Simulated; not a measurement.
Molecular dynamics on a 1×2×2 supercell (20 atoms) of AgNO3 (R3m), relaxed with r2SCAN+rVV10. Forces come from PBE in a plane-wave code: a Nosé-Hoover thermostat at fixed volume, 800 K, steps of 2 fs. Spin polarisation is off, nuclei are classical, and the run is far too short for thermal averages.

```yaml
crystal:
  lattice:
    - [2.5291445162, 1.4602022672, 2.6541125278]
    - [-5.0582890323, 2.9204045345, 5.3082250556]
    - [0.0, -5.8408090689, 5.3082250557]
  atoms:
    - { symbol: Ag, position: [0.007421318, 0.003710659, 0.003710659] }
    - { symbol: "N", position: [0.4246704705, 0.2123352352, 0.2123352352] }
    - { symbol: O, position: [0.5653505754, 0.0679035303, 0.2826752877] }
    - { symbol: O, position: [0.5653505754, 0.2826752877, 0.0679035303] }
    - { symbol: O, position: [0.1358070607, 0.2826752877, 0.2826752877] }
    - { symbol: Ag, position: [0.007421318, 0.003710659, 0.503710659] }
    - { symbol: "N", position: [0.4246704705, 0.2123352352, 0.7123352352] }
    - { symbol: O, position: [0.5653505754, 0.0679035303, 0.7826752877] }
    - { symbol: O, position: [0.5653505754, 0.2826752877, 0.5679035303] }
    - { symbol: O, position: [0.1358070607, 0.2826752877, 0.7826752877] }
    - { symbol: Ag, position: [0.007421318, 0.503710659, 0.003710659] }
    - { symbol: "N", position: [0.4246704705, 0.7123352352, 0.2123352352] }
    - { symbol: O, position: [0.5653505754, 0.5679035303, 0.2826752877] }
    - { symbol: O, position: [0.5653505754, 0.7826752877, 0.0679035303] }
    - { symbol: O, position: [0.1358070607, 0.7826752877, 0.2826752877] }
    - { symbol: Ag, position: [0.007421318, 0.503710659, 0.503710659] }
    - { symbol: "N", position: [0.4246704705, 0.7123352352, 0.7123352352] }
    - { symbol: O, position: [0.5653505754, 0.5679035303, 0.7826752877] }
    - { symbol: O, position: [0.5653505754, 0.7826752877, 0.5679035303] }
    - { symbol: O, position: [0.1358070607, 0.7826752877, 0.7826752877] }
kpoints:
  mp_grid: { grid: [4, 2, 2] }
hamiltonian:
  xc: pbe
scf:
  occupations: { method: fermi_dirac, width: 0.069 }
md:
  ensemble: nvt_nose_hoover
  temperature: 800
  timestep: 2.0
  n_steps: 30
  initial_velocities: maxwell_boltzmann
  seed: 2625
```

Command: `dft run input.yaml --threads 4 --pin off --max-ram 4608MiB --backend cpu --events-out ev --progress --plain --runs-dir out`.

**Question.** It ran on 4 threads of Arm Neoverse N1, on a shared host, load about 1.0 per core. About how long did it take, and how much host memory at the peak?

**Answer.** About 4.7 min, with a peak of 0.92 GiB.

| step | t (fs) | T (K) | free energy F from step 0 (meV/atom) | kinetic energy (meV/atom) | largest force (eV/Å) |
| --- | --- | --- | --- | --- | --- |
| 0 | 0 | 800 | 0.0 | 98.2 | 0.47 |
| 1 | 2 | 767 | 4.4 | 94.2 | 1.44 |
| 2 | 4 | 658 | 18.4 | 80.8 | 2.72 |
| 3 | 6 | 531 | 34.3 | 65.2 | 3.47 |
| 4 | 8 | 435 | 46.3 | 53.4 | 3.85 |
| 5 | 10 | 389 | 51.9 | 47.8 | 3.95 |
| 6 | 12 | 397 | 51.0 | 48.7 | 3.78 |
| 7 | 14 | 445 | 45.0 | 54.6 | 3.34 |
| 8 | 16 | 513 | 36.6 | 62.9 | 2.58 |
| 9 | 18 | 574 | 29.0 | 70.5 | 2.20 |
| 10 | 20 | 605 | 25.2 | 74.3 | 2.31 |
| 11 | 22 | 595 | 26.7 | 73.1 | 2.39 |
| 12 | 24 | 551 | 32.4 | 67.7 | 3.61 |
| 13 | 26 | 496 | 39.7 | 60.9 | 4.36 |
| 14 | 28 | 452 | 45.4 | 55.5 | 4.04 |
| 15 | 30 | 431 | 48.1 | 52.9 | 2.93 |
| 16 | 32 | 422 | 49.2 | 51.8 | 2.74 |
| 17 | 34 | 401 | 51.9 | 49.3 | 3.05 |
| 18 | 36 | 361 | 57.3 | 44.3 | 2.98 |
| 19 | 38 | 314 | 63.5 | 38.6 | 3.26 |
| 20 | 40 | 287 | 67.2 | 35.2 | 3.84 |
| 21 | 42 | 299 | 66.0 | 36.7 | 4.07 |
| 22 | 44 | 352 | 59.6 | 43.2 | 3.98 |
| 23 | 46 | 433 | 49.8 | 53.2 | 3.53 |
| 24 | 48 | 514 | 40.1 | 63.1 | 2.68 |
| 25 | 50 | 556 | 35.2 | 68.3 | 1.68 |
| 26 | 52 | 528 | 39.1 | 64.8 | 2.22 |
| 27 | 54 | 431 | 52.1 | 52.9 | 2.85 |
| 28 | 56 | 321 | 66.7 | 39.4 | 4.70 |
| 29 | 58 | 280 | 72.3 | 34.3 | 5.39 |
| 30 | 60 | 334 | 65.6 | 41.0 | 4.83 |

The temperature starts at 800 K, is lowest at step 29 (280 K, 58 fs) and ends at 334 K. The thermostat hasn't had time to restore it. The atoms start on their lattice sites with kinetic energy alone, so much of it first passes into potential energy. By the last step the atoms have moved 0.26 Å in the root mean square, the drift of the whole cell taken out, 0.41 Å at most.

Positions (Å) and forces (eV/Å) at step 30:
```
Ag  -0.148   0.024   0.067     1.065   0.065  -0.146
N    0.060  -0.017   3.350    -0.058   0.903   0.003
O    0.897  -0.854   3.167     4.233  -1.813  -0.428
O    0.335   1.209   3.420    -0.187   1.047   0.217
O   -1.074  -0.415   3.386    -4.793  -0.005   0.557
Ag  -0.107  -2.883   2.601     0.775   0.015  -0.084
N    0.157  -2.849   5.980    -0.668   0.793   0.811
O    1.180  -3.480   6.089     2.598  -1.479  -0.022
O    0.215  -1.636   5.668    -0.900   1.230  -0.079
O   -0.927  -3.380   6.247    -1.990  -0.461  -0.375
Ag  -2.368   1.421   2.637    -0.612   0.248   0.361
N   -2.737   1.573   6.017     1.095   0.196   1.247
O   -1.575   1.138   6.103     1.506  -0.221  -0.455
O   -2.877   2.865   5.997    -1.279  -1.777  -0.349
O   -3.652   0.703   6.080    -0.754   1.021  -0.703
Ag  -2.475  -1.577   5.506     0.122   0.731  -0.214
N   -2.478  -1.470   8.823    -0.319  -0.383  -0.934
O   -1.288  -1.881   8.684     0.654  -0.257   0.318
O   -2.777  -0.294   8.869     0.728   3.272   0.295
O   -3.424  -2.239   8.732    -1.214  -3.124  -0.022
```
